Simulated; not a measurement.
## LiSn: do energies and stresses tell the same story?

Theory: DFT PBE, scalar-relativistic, plane waves, PAW.

Plane waves to 420 eV, a k mesh through Γ of 8×12×6 on the computed 6-atom cell and Gaussian smearing (0.10 eV); no spin polarisation.

Relaxed cell: P2/m, a = 5.162 Å, b = 3.253 Å, c = 7.734 Å, α = 90.00°, β = 105.56°, γ = 90.00°, 6 atoms in the primitive cell. Whether it is the stable form of this composition wasn't checked.

Energies at zero smearing and pressures from the stress tensor, at volumes with shape and atoms relaxed:
| V (Å³/atom) | E − E(first) (meV/atom) | P (GPa) |
| --- | --- | --- |
| 18.348 | 0.00 | 5.72 |
| 18.974 | -18.69 | 3.94 |
| 19.599 | -31.00 | 2.41 |
| 20.225 | -37.79 | 1.13 |
| 20.851 | -39.85 | -0.02 |
| 21.476 | -37.85 | -0.98 |
| 22.102 | -32.38 | -1.80 |
| 22.936 | -20.52 | -2.72 |

Check P = −dE/dV between neighbouring volumes, and get the bulk modulus from the pressures alone.

With 1 eV/Å³ = 160.2 GPa:
```tsv
middle V (Å³/atom)	−ΔE/ΔV (GPa)	mean P (GPa)
18.661	4.787	4.830
19.287	3.154	3.178
19.912	1.737	1.771
20.538	0.528	0.555
21.163	-0.512	-0.499
21.789	-1.400	-1.393
22.519	-2.278	-2.264
```

The two differ by 0.04 GPa at most. The mean of two end pressures misses the average over a step by about ΔV² P″/12, up to 0.02 GPa here; with that taken off 0.02 GPa remains. Around V = 20.851 Å³/atom, the two neighbours give B = −V ΔP/ΔV = 20.851 × 2.11 / 1.251 = 35.1 GPa, against B0 = 34.6 GPa from the Birch–Murnaghan fit of the energies.

Cost: 9 runs of about 31 core-minutes in all, on Arm Neoverse V1 (shared hosts).